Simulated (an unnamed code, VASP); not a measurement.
## Two plane-wave programs on NbC

The input INCAR:

```
SYSTEM = NbC
PREC = Accurate
ENCUT = 520
EDIFF = 1E-6
ISMEAR = 0
SIGMA = 0.15
LREAL = .False.
LASPH = .True.
NELM = 100
ALGO = Fast
ISIF = 2
LWAVE = .False.
LCHARG = .False.
GGA = PS
NBANDS = 16
```

Contents of KPOINTS:

```
regular mesh
0
Gamma
  18 18 18
  0 0 0
```

POSCAR

```
NbC
1.0
    0.0000000000      2.2000000000      2.3760000000
    2.2000000000      0.0000000000      2.3760000000
    2.2000000000      2.2000000000      0.0000000000
Nb C
1 1
Direct
    0.0000000000      0.0000000000      0.0000000000
    0.5000000000      0.5000000000      0.5000000000
```

Input for the unnamed code:

```yaml
crystal:
  lattice:
    - [0.0, 2.2, 2.376]
    - [2.2, 0.0, 2.376]
    - [2.2, 2.2, 0.0]
  atoms:
    - { symbol: Nb, position: [0.0, 0.0, 0.0] }
    - { symbol: C, position: [0.5, 0.5, 0.5] }
basis:
  ecutwfc: 420
kpoints:
  mp_grid: { grid: [18, 18, 18] }
hamiltonian:
  xc: pbesol
scf:
  occupations: { method: gaussian, width: 0.15 }
output:
  forces: true
  stress: true
  eigenvalues: true
```

Change from the starting cell: strain +0.000 along x and y, +0.080 along z, atoms carried along.

Alike in both runs: task single point; functional PBEsol; k mesh 18 × 18 × 18; occupations gaussian, width 0.15 eV; no spin polarisation.

```csv
,VASP,unnamed code
version,VASP 6.6.1,unnamed code
potentials or method,"VASP PAW PBE potentials, release 64 (Nb_sv, C)","scalar-relativistic, plane waves, PAW"
plane-wave cutoff (eV),520,420
valence electrons in the cell,17,17
```

```csv
,VASP,unnamed code,unnamed code less VASP
gap on the k mesh at the Fermi level (eV),none,none,-
pressure (GPa),-9.4,-9.1,+0.34
largest component of the traceless stress (GPa),22.35,22.35,0.000
```

A gap of «none» marks a metal or a gap that the smearing closes. The functional is the same, so the differences come from potentials, cutoffs and numerics.

Caveats: the PAW data sets were made with another functional, which shifts forces and pressure a little (VASP).
